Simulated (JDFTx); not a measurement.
The system is CsI.

```
CELL_PARAMETERS angstrom
4.56670 0.00000 0.00000
0.00000 4.56670 0.00000
0.00000 0.00000 4.56670
ATOMIC_POSITIONS crystal
Cs 0.00000 0.00000 0.00000
I 0.50000 0.50000 0.50000
```

```yaml
Program: JDFTx 1.7.0 (patched build)
Task: relaxation of cell and atoms
Functional: PBE
Dispersion: D3
Potentials_or_basis: PseudoDojo-SR-PBE-0.5-standard
Cutoff: 952 eV
Density_cutoff: 7619 eV
k_mesh: 6 × 6 × 6
Occupations: fermi-dirac, width 0.05 eV
Spin: no spin polarisation
```

At the start: pressure 0.7 GPa; volume 47.62 Å³/atom.

Where does the relaxation end?

Over 6 steps the energy falls by 5.8 meV/atom and the volume is 50.63 Å³/atom (+6.3 %); space group Pm-3m (No. 221, to 0.05 Å).

The path:
```csv
step,energy change (eV),largest force (eV/Å),pressure (GPa),volume (Å³)
1,0.0000,0.0000,0.66,95.24
2,-0.0031,0.0000,0.55,96.07
3,-0.0116,0.0000,0.04,100.80
4,-0.0117,0.0000,0.00,101.22
5,-0.0117,0.0000,0.00,101.25
6,-0.0117,0.0000,0.00,101.25
```

Final structure:
```yaml
crystal:
  lattice:
    - [4.66088, 0.00000, 0.00000]
    - [0.00000, 4.66088, 0.00000]
    - [0.00000, 0.00000, 4.66088]
  atoms:
    - { symbol: Cs, position: [0.00000, 0.00000, 0.00000] }
    - { symbol: I, position: [0.50000, 0.50000, 0.50000] }
```

Caveat: the plane waves are those of the starting cell, so after so large a change of volume the result is rough.

Cost: the PBE+D3 cell relaxation behind this (2 atoms in its input) took 9.3 min of wall time on one thread of Arm Neoverse V1. Launch command: `jdftx -c 1 -i CsI.in -o CsI.out`. The host was shared with other jobs.
